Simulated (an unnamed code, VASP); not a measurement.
# One calculation of ZrH2, two programs

File INCAR:

```
SYSTEM = ZrH2
  PREC = Accurate
  ENCUT = 520
  EDIFF = 1E-6
  ISMEAR = -1
  SIGMA = 0.05
  LREAL = .FALSE.
  LASPH = .TRUE.
  NELM = 60
  ALGO = Normal
  ISIF = 2
  LWAVE = .FALSE.
  LCHARG = .TRUE.
  GGA = PS
  LELF = .TRUE.
  LVHAR = .TRUE.
  NBANDS = 14
```

File KPOINTS:

```
Automatic mesh
0
G
  10 10 10
  0 0 0
```

The input POSCAR:

```
ZrH2
1.0
    0.0000000000      2.4092250000      2.4092250000
    2.4092250000      0.0000000000      2.4092250000
    2.4092250000      2.4092250000      0.0000000000
Zr H
1 2
Direct
    0.0000000000      0.0000000000      0.0000000000
    0.2500000000      0.2500000000      0.2500000000
    0.7500000000      0.7500000000      0.7500000000
```

input.yaml

```yaml
crystal:
  lattice:
    - [0.0, 2.409225, 2.409225]
    - [2.409225, 0.0, 2.409225]
    - [2.409225, 2.409225, 0.0]
  atoms:
    - { symbol: Zr, position: [0.0, 0.0, 0.0] }
    - { symbol: H, position: [0.25, 0.25, 0.25] }
    - { symbol: H, position: [0.75, 0.75, 0.75] }
hamiltonian:
  xc: pbesol
  pseudopotentials: { kind: paw }
kpoints:
  mp_grid: { grid: [10, 10, 10] }
scf:
  occupations: { method: fermi_dirac, width: 0.05 }
output:
  forces: true
  stress: true
  eigenvalues: true
```

The cell is a database's computed one.

Alike in both runs: task single point; functional PBEsol; k mesh 10 × 10 × 10; occupations fermi-dirac, width 0.05 eV; no spin polarisation.

|  | VASP | unnamed code |
| --- | --- | --- |
| version | VASP 6.6.1 | unnamed code |
| potentials or method | VASP PAW PBE potentials, release 64 (Zr_sv, H) | unnamed-code PAW |
| plane-wave cutoff (eV) | 520 | 420 |
| valence electrons in the cell | 14 | 14 |

```tsv
	VASP	unnamed code	unnamed code less VASP
gap on the k mesh at the Fermi level (eV)	none	none	-
pressure (GPa)	-4.6	-4.6	-0.03
```

A gap of «none» marks a metal or a gap that the smearing closes.

Caveats: the PAW data sets were made with another functional, which shifts forces and pressure a little (VASP); the PAW data sets come from PBE, with cores solved anew for the run's functional, which leaves a small shift of forces and pressure (unnamed code).

Cost of the runs:

|  | VASP | unnamed code |
| --- | --- | --- |
| wall time | not given | 0.66 s |
| run on | 1 core | 2 threads |
| processor | Intel Xeon 6975P-C (Granite Rapids) | Arm Neoverse V2 |
| launch command | `mpirun -np 1 vasp_std > vasp.out` | `dft run input.yaml --threads 2 --pin off --max-ram 5632MiB --backend cpu --events-out ev --progress --plain --runs-dir out` |

Each time is that of a single run on a host shared with other jobs, which can slow it. A time includes anything else that the run computed. The unnamed code was a development build. These times show the scale of the cost.
